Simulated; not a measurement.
# CuH: distorted cells

These are results of an electronic-structure code, DFT PBE, scalar-relativistic, plane waves, PAW, not measurements.

Plane waves to 420 eV, a k mesh through Γ of 15×15×8 on the computed 4-atom cell and Gaussian smearing (0.05 eV); no spin polarisation.

Reference cell:

```xyz
4
Lattice="2.8930 0.0000 0.0000 -1.4465 2.5054 0.0000 0.0000 0.0000 4.6140" Properties=species:S:1:pos:R:3 pbc="T T T"
Cu    0.0000    1.6703    0.0000
Cu    1.4465    0.8351    2.3070
H     0.0000    1.6703    1.7764
H     1.4465    0.8351    4.0834
```

Each variant moves atoms of this cell by the vectors given, if any (Å), and then applies a symmetric strain (tensor components, Cartesian axes). The reference cell isn't relaxed at this level. Energies are per atom at zero smearing, counted from the lowest variant. Pressure is positive in compression.

1. strain (xx yy zz yz xz xy, %) -1.22 -0.14 -0.02 -1.00 -0.01 -0.71; moves: Cu1 (0.019, -0.020, -0.110); Cu2 (-0.038, 0.077, 0.063); H3 (0.048, 0.023, -0.025); H4 (-0.029, -0.079, 0.073)
2. strain (xx yy zz yz xz xy, %) -1.82 -1.82 7.18 0.00 0.00 0.00; moves: Cu1 (0.000, 0.000, 0.094); Cu2 (0.000, 0.000, 0.099); H3 (0.000, 0.000, 0.065); H4 (0.000, 0.000, -0.259)
3. strain (xx yy zz yz xz xy, %) -3.90 -3.90 5.10 0.00 0.00 0.00; moves: Cu1 (0.000, 0.000, -0.250); Cu2 (0.000, 0.000, -0.250); H3 (0.000, 0.000, 0.250); H4 (0.000, 0.000, 0.250)
4. strain (xx yy zz yz xz xy, %) 7.90 7.90 -1.10 0.00 0.00 0.00; moves: Cu1 (0.000, 0.000, -0.030); Cu2 (0.000, 0.000, -0.030); H3 (0.000, 0.000, 0.030); H4 (0.000, 0.000, 0.030)

```json
{"variant": "1", "ΔE (meV/atom)": "0.0", "P (GPa)": "-0.66", "largest force (eV/Å)": "0.54", "gap on mesh (eV)": "0.35", "space group": "P1"}
{"variant": "2", "ΔE (meV/atom)": "57.7", "P (GPa)": "-3.92", "largest force (eV/Å)": "1.85", "gap on mesh (eV)": "0", "space group": "P3m1"}
{"variant": "3", "ΔE (meV/atom)": "53.9", "P (GPa)": "7.35", "largest force (eV/Å)": "0.04", "gap on mesh (eV)": "0", "space group": "P6_3mc"}
{"variant": "4", "ΔE (meV/atom)": "58.8", "P (GPa)": "-12.69", "largest force (eV/Å)": "0.11", "gap on mesh (eV)": "0.70", "space group": "P6_3mc"}
```

An odd mesh misses points on the zone edge, so a gap read on it can be too wide.

Timing: 4 timed runs behind this (PBE single point; inputs of 4 atoms) took 20 s to 2 min of wall time each, on one thread (processor not recorded). Launch command: `dft run input.yaml --threads 1 --pin off --max-ram 1331MiB --backend cpu --events-out ev --progress --plain --runs-dir out`. The program was a development build.
